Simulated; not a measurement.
**Pressure coefficients of TlF**

```
CELL_PARAMETERS angstrom
-1.88550 1.88550 3.05750
1.88550 -1.88550 3.05750
1.88550 1.88550 -3.05750
ATOMIC_POSITIONS crystal
Tl 0.00000 0.00000 0.00000
F 0.50000 0.50000 0.00000
```

The cell comes from COD entry 1542071, which wasn't checked; take it as a given geometry.

No spin–orbit coupling, which matters for the heavy atoms here.

Computed with DFT, PBE, all-electron LAPW, scalar-relativistic.

Settings: a Γ-centred 10×10×10 k mesh, Fermi–Dirac smearing of 0.02 eV, basis error target 0.25 meV/atom, no spin polarisation.

The cell is scaled evenly with fractional coordinates held. Semilocal gaps are too small, but their slopes carry over better.

```csv
V/V(cell),P (GPa),gap on the k mesh (eV)
0.9405,6.57,1.735
0.9800,4.36,1.894
1.0000,3.41,1.969
1.0200,2.57,2.040
```

(1) From the rows at 0.9800 and 1.0200, what is the bulk modulus at the cell's volume?

(2) What are the gap's volume deformation potential and pressure coefficient?

(3) Predict the row at V/V(cell) = 1.0600. How far is a linear estimate of P off?

## Answers

(1) B = −ΔP/Δln V = −[(2.57) − (4.36)]/0.04001 = 44.7 GPa. This is the modulus at 3.41 GPa, not at zero pressure.

(2) dEg/dln V = (2.040 − 1.894)/0.04001 = 3.65 eV, and dEg/dP = −(dEg/dln V)/B = -82 meV/GPa: pressure narrows the gap.

(3) P = 1.13 GPa, gap 2.170 eV. The linear estimate P(cell) − B ln(V/V(cell)) = 0.81 GPa misses by 0.32 GPa, since the modulus falls on expansion.

Time and hardware: 5 timed runs behind this (inputs of 2 atoms) needed 19 to 27 s of wall time each (median 21 s), on one thread of Intel Xeon 6975P-C (Granite Rapids). Launch command: `dft run input.yaml --threads 1 --pin off --max-ram 2048MiB --backend cpu --events-out ev --progress --plain --runs-dir out`. The hosts were shared with other jobs. The program was a development build.
